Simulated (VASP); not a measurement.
# InP (F-43m) in VASP: further runs

The runs below take InP through single point, with LDA.

Everything below comes from runs of VASP 6.6.1. Logs are shortened: lines on timing, memory, paths and dates and some standing lists are left out, and cuts for length are marked.

**1. The undisturbed crystal**

The structure is cubic, space group F-43m (No. 216). The conventional cell has a = 5.861 Å, b = 5.861 Å, c = 5.861 Å, α = 90.00°, β = 90.00°, γ = 90.00°. In (site symmetry -43m) has 4 P at 2.54 Å as nearest neighbours. P (site symmetry -43m) is surrounded by 4 In at 2.54 Å.

**2. Single point, LDA (grid = ENCUT=400 dk=0.35 cell=2x2x1 ISMEAR=0 SIGMA=0.05 LREAL=Auto EDIFF=1e-06)**

The input, INCAR:

```
SYSTEM = InP
ALGO = Fast
EDIFF = 1E-6
ENCUT = 400
ISIF = 2
ISMEAR = 0
LASPH = .TRUE.
LCHARG = .FALSE.
LREAL = Auto
LWAVE = .FALSE.
NBANDS = 44
NELM = 120
PREC = Accurate
SIGMA = 0.05
```

The input, KPOINTS:

```
k-points
0
G
  6 6 6
  0 0 0
```

The input, POSCAR:

```
InP
1.0
    0.0000000000      5.8610000000      5.8610000000
    5.8610000000      0.0000000000      5.8610000000
    2.9305000000      2.9305000000      0.0000000000
In P
4 4
Direct
    0.0000000000      0.0000000000      0.0000000000
    0.0000000000      0.5000000000      0.0000000000
    0.5000000000      0.0000000000      0.0000000000
    0.5000000000      0.5000000000      0.0000000000
    0.3750000000      0.3750000000      0.7500000000
    0.3750000000      0.8750000000      0.7500000000
    0.8750000000      0.3750000000      0.7500000000
    0.8750000000      0.8750000000      0.7500000000
```

Potentials or basis: VASP PAW LDA potentials, release 64 (In_d, P).

Run with:

```bash
$ cat potpaw_LDA.64/In_d/POTCAR potpaw_LDA.64/P/POTCAR > POTCAR
$ mpirun -np 1 vasp_std > vasp.out
```

OUTCAR:

```text
SYSTEM = InP
   EDIFF = 1E-6
   ENCUT = 400
   ISIF = 2
   ISMEAR = 0
   LASPH = .TRUE.
   LREAL = Auto
   NELM = 120
   PREC = Accurate

 Found     52 irreducible k-points:

 Following reciprocal coordinates:
            Coordinates               Weight
  0.000000  0.000000  0.000000      1.000000
  0.166667  0.000000  0.000000      4.000000
  0.333333  0.000000  0.000000      4.000000
  0.500000  0.000000  0.000000      2.000000
  0.166667  0.166667  0.000000      2.000000
  0.333333  0.166667  0.000000      4.000000
   k-points           NKPTS =     52   k-points in BZ     NKDIM =     52   number of bands    NBANDS=     44
   number of dos      NEDOS =    301   number of ions     NIONS =      8
   total plane-waves  NPLWV =  81648
   dimension x,y,z NGX =    54 NGY =   54 NGZ =   28
   dimension x,y,z NGXF=   108 NGYF=  108 NGZF=   56
   ions per type =               4   4
   NGX,Y,Z   is equivalent  to a cutoff of  10.83, 10.83, 11.23 a.u.
   NGXF,Y,Z  is equivalent  to a cutoff of  21.66, 21.66, 22.46 a.u.
 SYSTEM =  InP
   PREC   = accura    normal or accurate (medium, high low for compatibility)
   ISTART =      0    job   : 0-new  1-cont  2-samecut
   ICHARG =      2    charge: 1-file 2-atom 10-const
   ISPIN  =      1    spin polarized calculation?
   LNONCOLLINEAR =      F non collinear calculations
   LSORBIT =      F    spin-orbit coupling
   LASPH  =      T    aspherical Exc in radial PAW
   ENCUT  =  400.0 eV  29.40 Ry    5.42 a.u.  13.52 13.52  6.76*2*pi/ulx,y,z
   NELM   =    120;   NELMIN=  2; NELMDL= -5     # of ELM steps
   EDIFF  = 0.1E-05   stopping-criterion for ELM
   LREAL  =      T    real-space projection
   EDIFFG = 0.1E-04   stopping-criterion for IOM
   NSW    =      0    number of steps for IOM
   IBRION =     -1    ionic relax: 0-MD 1-quasi-New 2-CG
   NFREE  =      0    steps in history (QN), initial steepest desc. (CG)
   ISIF   =      2    stress and relaxation
   ISYM   =      2    0-nonsym 1-usesym 2-fastsym
   POTIM  = 0.5000    time-step for ionic-motion
   TEBEG  =    0.0;   TEEND  =   0.0 temperature during run
   PSTRESS=    0.0 pullay stress
   NELECT =      72.0000    total number of electrons
   NUPDOWN=      -1.0000    fix difference up-down
   EMIN   =  10.00;   EMAX   =-10.00  energy-range for DOS
   EFERMI =   0.00;   METHOD = LEGACY
   ISMEAR =     0;   SIGMA  =   0.05  broadening in eV -4-tet -1-fermi 0-gaus
   EFERMI_NEDOS =   21; number of points for ismear=-14 and -15
   IALGO  =     68    algorithm
   IMIX   =      4    mixing-type and parameters
     AMIX     =   0.40;   BMIX     =  1.00
     AMIX_MAG =   1.60;   BMIX_MAG =  1.00
  volume/ion in A,a.u.               =      25.17       169.83
  Fermi-wavevector in a.u.,A,eV,Ry     =   1.162021  2.195901 18.371846  1.350293
  Thomas-Fermi vector in A             =   2.298587
   LORBIT       =      0    0 simple, 1 ext, 2 COOP (PROOUT), +10 PAW based schemes
   GGA     = CA    functional components
   LHFCALC =     F    Hartree Fock is set to
   AEXX    =    0.0000 exact exchange contribution
   IVDW    =     0    specifies the selected vdW correction
   LEPSILON=     F    determine dielectric tensor
   LRPA    =     F    only Hartree local field effects (RPA)
 non-spin polarized calculation
 RMM-DIIS sequential band-by-band and
 Gauss-broadening in eV      SIGMA  =   0.05
  energy-cutoff  :      400.00
  volume of cell :      201.33
 maximum number of plane-waves:      3699
   NGX = 27   NGY = 27   NGZ = 13

 number of electron      72.0000040 magnetization

 Free energy of the ion-electron system (eV)
  ---------------------------------------------------
  ext. energy  EPLUGINS =         0.00000000
  ---------------------------------------------------
  free energy    TOTEN  =       -38.67860331 eV

  energy without entropy =      -38.67860331  energy(sigma->0) =      -38.67860331

 E-fermi :   5.2715     XC(G=0):  -9.6106

 val. band max:        5.0108872358   @ k =   0.0000   0.0000   0.0000
 cond. band min:       5.5196833830   @ k =   0.0000   0.0000   0.0000
 fundamental gap:      0.5087961473
 Fermi energy:         5.2715242876

 k-point     1 :       0.0000    0.0000    0.0000
  band No.  band energies     occupation
      1      -9.3611      2.00000
      2      -9.2950      2.00000
      3      -9.2950      2.00000
      4      -9.1761      2.00000
      5      -9.1756      2.00000
      6      -9.1755      2.00000
[... 36 lines left out ...]
     43       8.9727      0.00000
     44       8.9730      0.00000

 k-point     2 :       0.1667    0.0000    0.0000
  band No.  band energies     occupation
      1      -9.3546      2.00000
      2      -9.2961      2.00000
      3      -9.2876      2.00000
      4      -9.1847      2.00000
      5      -9.1722      2.00000
      6      -9.1720      2.00000
[... 36 lines left out ...]
     43       9.1088      0.00000
     44       9.1296      0.00000

 k-point     3 :       0.3333    0.0000    0.0000
  band No.  band energies     occupation
      1      -9.3379      2.00000
      2      -9.3024      2.00000
      3      -9.2671      2.00000
      4      -9.2079      2.00000
      5      -9.1631      2.00000
      6      -9.1628      2.00000
[... 36 lines left out ...]
     43       9.3701      0.00000
     44       9.4216      0.00000

 k-point     4 :       0.5000    0.0000    0.0000
  band No.  band energies     occupation
      1      -9.3176      2.00000
      2      -9.3176      2.00000
      3      -9.2382      2.00000
      4      -9.2382      2.00000
      5      -9.1520      2.00000
      6      -9.1520      2.00000
[... 36 lines left out ...]
     43       9.6873      0.00000
     44       9.6919      0.00000

 k-point     5 :       0.1667    0.1667    0.0000
  band No.  band energies     occupation
      1      -9.3507      2.00000
      2      -9.2934      2.00000
      3      -9.2934      2.00000
      4      -9.1910      2.00000
      5      -9.1693      2.00000
      6      -9.1687      2.00000
[... 36 lines left out ...]
     43       9.3311      0.00000
     44       9.3592      0.00000

 k-point     6 :       0.3333    0.1667    0.0000
  band No.  band energies     occupation
      1      -9.3350      2.00000
      2      -9.3013      2.00000
      3      -9.2780      2.00000
      4      -9.2105      2.00000
      5      -9.1617      2.00000
      6      -9.1595      2.00000
[... 36 lines left out ...]
     43       9.3709      0.00000
     44       9.7167      0.00000

 [... further k-points ...]

------------------------ aborting loop because EDIFF is reached ----------------------------------------

  FORCE on cell =-STRESS in cart. coord.  units (eV):
  Direction    XX          YY          ZZ          XY          YZ          ZX
  --------------------------------------------------------------------------------------
  -------------------------------------------------------------------------------------
  Total       -1.5553602     -1.5553602     -1.6086444      0.0419082      0.0000000     -0.0000000
  in kB      -12.3773140    -12.3773140    -12.8013413      0.3334991      0.0000000     -0.0000000
  external PRESSURE =     -12.5186564 kB  Pullay stress =       0.0000000 kB

 VOLUME and BASIS-vectors are now :
 -----------------------------------------------------------------------------
  energy-cutoff  :      400.00
  volume of cell :      201.33
      direct lattice vectors                 reciprocal lattice vectors
     0.000000000  5.861000000  5.861000000    -0.085309674  0.085309674  0.085309674
     5.861000000  0.000000000  5.861000000     0.085309674 -0.085309674  0.085309674
     2.930500000  2.930500000  0.000000000     0.170619348  0.170619348 -0.170619348

 POSITION                                       TOTAL-FORCE (eV/Angst)
 -----------------------------------------------------------------------------------
      0.00000      0.00000      0.00000         0.000000      0.000000     -0.000915
      2.93050      0.00000      2.93050         0.000000      0.000000     -0.000915
      0.00000      2.93050      2.93050         0.000000      0.000000     -0.000915
      2.93050      2.93050      5.86100         0.000000      0.000000     -0.000915
      4.39575      4.39575      4.39575        -0.000000     -0.000000      0.000915
      7.32625      4.39575      7.32625        -0.000000     -0.000000      0.000915
      4.39575      7.32625      7.32625        -0.000000     -0.000000      0.000915
      7.32625      7.32625     10.25675        -0.000000     -0.000000      0.000915
 -----------------------------------------------------------------------------------
    total drift:                                0.000016      0.000016     -0.007436

  FREE ENERGIE OF THE ION-ELECTRON SYSTEM (eV)
  ---------------------------------------------------
  free  energy   TOTEN  =       -38.6786033149 eV

  energy  without entropy=      -38.6786033149  energy(sigma->0) =      -38.67860331
```

Run time: 9.5 min. Hardware: 1 thread of Intel Xeon Platinum 8259CL at 2.50GHz (Skylake/Cascade Lake), shared host; peak memory 0.32 GiB.

These settings aren't checked as converged: the numbers below hold their error.

What came out:

```yaml
Free_energy: -38.6786 eV
Pressure: -1.3 GPa
Band_gap_on_the_k_mesh: 0.51 eV
```

Caveat: spin-orbit coupling is left out, which moves the levels of the heavy elements.

**3. Single point, LDA (grid = ENCUT=650 dk=0.45 cell=2x2x1 ISMEAR=0 SIGMA=0.05 LREAL=Auto EDIFF=1e-06)**

INCAR: that of step 2 with these lines changed.

```diff
@@ -3,3 +3,3 @@
 EDIFF = 1E-6
-ENCUT = 400
+ENCUT = 650
 ISIF = 2
```

The input, KPOINTS:

```
k-points
0
G
  5 5 5
  0 0 0
```

POSCAR is that of step 2.

Potentials or basis: VASP PAW LDA potentials, release 64 (In_d, P).

Run with:

```bash
$ cat potpaw_LDA.64/In_d/POTCAR potpaw_LDA.64/P/POTCAR > POTCAR
$ mpirun -np 1 vasp_std > vasp.out
```

It took 10 min on 1 thread of Intel Xeon Platinum 8259CL at 2.50GHz (Skylake/Cascade Lake), shared host; peak memory 0.44 GiB.

These settings aren't checked as converged: the numbers below hold their error.

What came out:

```
Free energy            : -38.6640 eV
Pressure               : -1.2 GPa
Band gap on the k mesh : 0.51 eV
```

Caveat: spin-orbit coupling is left out, which moves the levels of the heavy elements; the run breaks the cell's symmetry a little.
